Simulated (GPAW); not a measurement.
The system is GaN.

```xyz
2
Lattice="0.0000 2.2535 2.2535 2.2535 0.0000 2.2535 2.2535 2.2535 0.0000" Properties=species:S:1:pos:R:3 pbc="T T T"
Ga    0.0000    0.0000    0.0000
N     1.1268    1.1268    1.1268
```

The cell is a database's computed one.

* Program: GPAW 26.7.0
* Task: relaxation of cell and atoms
* Functional: PBEsol
* Dispersion: D3(BJ)+ATM
* Potentials or basis: PAW data sets generated in the run's folder for this functional
* Cutoff: 800 eV
* Basis: pw
* k mesh: 10 × 10 × 10
* Occupations: fermi-dirac, width 0.05 eV
* Spin: no spin polarisation

At the start: pressure 4.0 GPa; volume 11.44 Å³/atom.

Q: How do energy, volume and symmetry change on relaxing?

A: Over 3 steps the energy falls by 3.5 meV/atom and the volume is 11.66 Å³/atom (+1.8 %); space group F-43m (No. 216, to 0.05 Å).

Step by step:
| step | energy change (eV) | largest force (eV/Å) | pressure (GPa) | volume (Å³) |
| --- | --- | --- | --- | --- |
| 1 | 0.0000 | 0.0000 | 4.04 | 22.89 |
| 2 | -0.0035 | 0.0000 | 2.66 | 23.03 |
| 3 | -0.0070 | 0.0000 | 0.06 | 23.31 |

Final structure:
```
CELL_PARAMETERS angstrom
0.00000 2.26730 2.26730
2.26730 0.00000 2.26730
2.26730 2.26730 0.00000
ATOMIC_POSITIONS crystal
Ga 0.00000 0.00000 0.00000
N 0.25000 0.25000 0.25000
```

Caveat: the data sets keep Ga 3d, Li 1s and Be 1s frozen, and some such compounds lay over 1.5 % in volume off other programs; the real-space grid changes only in steps as the cell moves.

Time and hardware: the GPAW run behind this (2 atoms in its input) took 43 s on one thread of Arm Neoverse V1. The host was shared, so the time is rough.
